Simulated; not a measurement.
Crystal: ReSe2.

```
Re Se
1.0
     6.60650    0.00000    0.00000
    -3.25054    5.88107    0.00000
    -1.73319   -1.20207    6.38798
Re Se
4 8
Direct
  0.25260 0.69730 0.50570
  0.74740 0.30270 0.49430
  0.69620 0.69800 0.50630
  0.30380 0.30200 0.49370
  0.01070 0.87790 0.29110
  0.98930 0.12210 0.70890
  0.01700 0.63800 0.77800
  0.98300 0.36200 0.22200
  0.51250 0.64000 0.77720
  0.48750 0.36000 0.22280
  0.51070 0.87790 0.29110
  0.48930 0.12210 0.70890
```

| Item | Value |
| --- | --- |
| Program | unnamed code |
| Task | relaxation of cell and atoms |
| Functional | BLYP |
| Dispersion | D4 |
| Potentials or basis | built-in PAW |
| Cutoff | 420 eV (not typed: the program's choice for these potentials) |
| k mesh | 5 × 5 × 4 |
| Occupations | fermi-dirac, width 0.05 eV |
| Spin | no spin polarisation |

At the start: volume 20.68 Å³/atom.

Question: Where does the relaxation end?

Answer: It ends after 16 steps and the volume is 20.33 Å³/atom (-1.7 %); space group P-1 (No. 2, to 0.05 Å).

Step by step:
```tsv
step	energy change (eV)	largest force (eV/Å)	volume (Å³)
1	0.0000	3.5069	248.19
2	-1.2251	0.9948	253.08
3	-1.3453	0.3323	245.27
4	-1.3787	0.1256	248.86
5	-1.3976	0.1154	247.27
6	-1.4069	0.0453	246.97
7	-1.4102	0.0407	246.70
8	-1.4195	0.1321	245.66
9	-1.4271	0.2997	243.88
10	-1.4443	0.2706	243.83
11	-1.4502	0.0282	243.96
12	-1.4504	0.0038	243.90
13	-1.4562	0.0040	243.90
14	-1.4565	0.0093	244.03
15	-1.4566	0.0052	243.93
16	-1.4566	0.0052	243.93
```

Final structure:
```
Re Se
1.0
     6.70577   -0.06261    0.03694
    -3.35512    5.95119   -0.71514
    -1.71213   -1.95073    6.36675
Re Se
4 8
Direct
  0.25510 0.68823 0.51140
  0.74490 0.31177 0.48860
  0.69902 0.71072 0.50349
  0.30098 0.28928 0.49651
  0.98927 0.80940 0.29388
  0.01073 0.19060 0.70612
  0.05212 0.72842 0.77577
  0.94788 0.27158 0.22423
  0.56197 0.69716 0.81075
  0.43803 0.30284 0.18925
  0.46634 0.82712 0.26460
  0.53366 0.17288 0.73540
```

Caveat: the plane-wave basis is chosen anew once the cell has moved, so the energies of steps on either side of that aren't comparable; the PAW data sets come from PBE, with cores solved anew for the run's functional, which leaves a small shift of forces and pressure.

The BLYP+D4 cell relaxation behind this (12 atoms in its input) took 9.5 min of wall time on 4 threads of Intel Xeon at 2.5 GHz (Skylake/Cascade Lake), with a peak memory of 1.5 GiB. Command: `dft run input.yaml --threads 4 --pin off --max-ram 11264MiB --backend cpu --events-out ev --progress --plain --runs-dir out`. The host was shared with other jobs. The program was a development build.
